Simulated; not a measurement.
# FeF₃: checking an input

We look at FeF₃: a measured crystal structure (space group Fd-3m), with 16 atoms per cell. Source: COD entry 1000228; it may be a high-temperature, high-pressure or metastable form.

Computed with an electronic-structure code, DFT, PBE, PAW, plane waves, scalar-relativistic.

```yaml
crystal:
  lattice:
    - [0.0, 5.1625, 5.1625]
    - [5.1625, 0.0, 5.1625]
    - [5.1625, 5.1625, 0.0]
  atoms:
    - { symbol: Fe, position: [0.625, 0.625, 0.625], spin: 4.0 }
    - { symbol: Fe, position: [0.125, 0.625, 0.625], spin: -4.0 }
    - { symbol: Fe, position: [0.625, 0.625, 0.125], spin: -4.0 }
    - { symbol: Fe, position: [0.625, 0.125, 0.625], spin: -4.0 }
    - { symbol: F, position: [0.5646, 0.9354, 0.9354] }
    - { symbol: F, position: [0.6854, 0.3146, 0.6854] }
    - { symbol: F, position: [0.9354, 0.5646, 0.5646] }
    - { symbol: F, position: [0.3146, 0.6854, 0.3146] }
    - { symbol: F, position: [0.9354, 0.5646, 0.9354] }
    - { symbol: F, position: [0.6854, 0.6854, 0.3146] }
    - { symbol: F, position: [0.5646, 0.9354, 0.5646] }
    - { symbol: F, position: [0.3146, 0.3146, 0.6854] }
    - { symbol: F, position: [0.6854, 0.3146, 0.3146] }
    - { symbol: F, position: [0.9354, 0.9354, 0.5646] }
    - { symbol: F, position: [0.3146, 0.6854, 0.6854] }
    - { symbol: F, position: [0.5646, 0.5646, 0.9354] }
magnetization:
  spin_polarized: true
hamiltonian:
  xc: pbe
  pseudopotentials: { kind: paw }
basis:
  ecutwfc: 420
kpoints:
  mp_grid: { grid: [3, 3, 3] }
scf:
  occupations: { method: fermi_dirac, width: 0.02 }
  lower_state_search: "off"
  n_extra_bands: 2
  max_iter: 100
output:
  forces: true
  stress: true
```

A semilocal functional without U tends to delocalise d and f electrons, and can give a metal where the real compound is an insulator. Gaps of semilocal functionals run low against measured ones. Only one magnetic start was run, with no search, so the state need not be the lowest.

The run was started with:
```sh
dft run input.yaml --threads 2 --pin off --max-ram 5120MiB --backend cpu --events-out ev --progress --plain --runs-dir out
```

Machine: 2 threads of Arm Neoverse V1 (shared host).

Q: Does the program run this input?

A: No, it refuses it: inconsistent input (scf.n_extra_bands): n_bands = 76 cannot host the net starting moment |Σ_I m_I| = 8.0000 μB: with N_el = 148 the majority spin channel must hold (N_el + |M|)/2 = 78.0000 electrons at no more than one per band — at least 78 bands (76 bands cap the reachable moment at 2·n_bands − N_el = 4.0000 μB) [...]

Q: What has to change?

A: The setting at fault is “2 bands beyond the filled ones”: with Fermi–Dirac smearing of 0.02 eV and the automatic number of bands the same cell converges in 16 iterations, ferrimagnetic, site moments Fe1 3.78, Fe2 -3.89, Fe3 -3.89, Fe4 -3.89, F5 -0.21, F8 -0.21, F9 -0.21, F12 -0.21, F13 -0.21, F14 -0.21 μB, total -10.00 μB per cell, a gap of 0.38 eV on the k-mesh. Changes that cure it: 12 bands beyond the filled ones (15 iterations).
